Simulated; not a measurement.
Which way does TlCl + NaF ⇌ TlF + NaCl run?

Plane-wave DFT with scalar-relativistic PAW potentials, cutoff 420 eV, Γ-centred meshes chosen by cell and gap, Gaussian smearing with energies taken to zero width. Every cell was relaxed (cell and atoms) in a run of its own, within the symmetry of its start. Functional: PBEsol.

Total energies hold large constants for each element; a whole number of eV per atom of each element is taken off below, which cancels in a balanced reaction.

| compound | lowest structure computed | structures tried | V (Å³/atom) | gap on mesh (eV) | E (eV per formula unit, common shift removed) |
| --- | --- | --- | --- | --- | --- |
| TlCl | Cmcm | 3 | 29.11 | 2.38 | -1.3368 |
| NaF | Fm-3m | 1 | 12.40 | 6.20 | -4.9224 |
| TlF | P4/nmm | 2 | 20.83 | 2.97 | -2.6329 |
| NaCl | Fm-3m | 2 | 21.98 | 5.01 | -3.2867 |

Question: Work out the reaction energy at 0 K.

Answer: ΔE = E(TlF) + E(NaCl) − E(TlCl) − E(NaF) = 0.340 eV, or 33 kJ per mole of reaction (85 meV/atom). The left side is lower: Tl takes Cl and Na takes F. Pauling's electronegativities (Na 0.93, Tl 1.62; Cl 3.16, F 3.98) would pair Na with F, the most ionic bond; the result follows that. All four are computed as solids; where they are solids at ordinary conditions entropy changes little. A lower structure that wasn't tried would shift the value, and mixed crystals may lie lower than either side. This functional puts TlCl lowest in Cmcm, which isn't its usual phase at room temperature.

Spin-orbit coupling is left out, which matters for the bands of heavy elements. For Tl, Pb and Bi spin-orbit coupling shifts energies too.

Run times: 4 timed runs behind this (PBEsol cell relaxation; inputs of 2 to 4 atoms) needed 2.4 to 16 s of wall time each, on 1 to 4 threads of various Arm Neoverse and Intel Xeon processors (where recorded). Some hosts were shared with other jobs. The program was a development build.
